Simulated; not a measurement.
Cu3N under changes of volume

One of the cells (13.794 Å³/atom); the others are scaled copies at fixed shape and fractional positions:

```
CELL_PARAMETERS angstrom
3.80700 0.00000 0.00000
0.00000 3.80700 0.00000
0.00000 0.00000 3.80700
ATOMIC_POSITIONS crystal
Cu 0.00000 0.00000 0.50000
Cu 0.00000 0.50000 0.00000
Cu 0.50000 0.00000 0.00000
N 0.00000 0.00000 0.00000
```

```yaml
Program: an electronic-structure code
Functional: LDA
Potentials_or_basis: all-electron LAPW, scalar-relativistic
Cutoff: 411 eV (chosen from the basis error)
Basis_error_allowed: 0.002 eV/atom
k_mesh: 7 × 7 × 7
Occupations: fermi-dirac, width 0.05 eV
Spin: no spin polarisation
```

```tsv
volume (Å³/atom)	energy over the lowest point (meV/atom)	pressure (GPa)	gap on the mesh (eV)
12.966	0.00	-1.0	0.89
13.242	4.22	-3.9	0.92
13.518	13.15	-6.4	0.95
13.794	26.24	-8.7	0.98
14.070	43.02	-10.7	1.02
14.346	63.07	-12.5	1.05
14.622	?	?	?
```

What does the run at 14.622 Å³/atom give?

Energy over the lowest point 85.97 meV/atom; pressure -14.1 GPa; gap on the mesh 1.08 eV.

Worked out: A Birch-Murnaghan fit of order 3 (a polynomial in V^(-2/3)) to the other rows has its minimum at 12.88 Å³/atom, just outside them, with B0 = V·E''(V) = 149 GPa and B' = 4.7. It gives 86.01 meV/atom at 14.622 Å³/atom, against the run's 85.97, and -dE/dV = -14.1 GPa, against -14.1. A straight line through the other rows of the gap, of slope 1.6 eV per unit of ln V, extrapolates to 1.08 eV, against the run's 1.08.

Energies are extrapolated to zero smearing.

Caveats: an odd mesh through Γ misses points on the zone boundary, where band edges often lie.

Cost: 7 timed runs behind this (LDA single point; inputs of 4 atoms) took 13 s of wall time each, on 2 threads of Arm Neoverse V2. Launch command: `dft run input.yaml --threads 2 --pin off --max-ram 8192MiB --backend cpu --events-out ev --progress --plain --runs-dir out`. The hosts were shared with other jobs. The program was a development build.
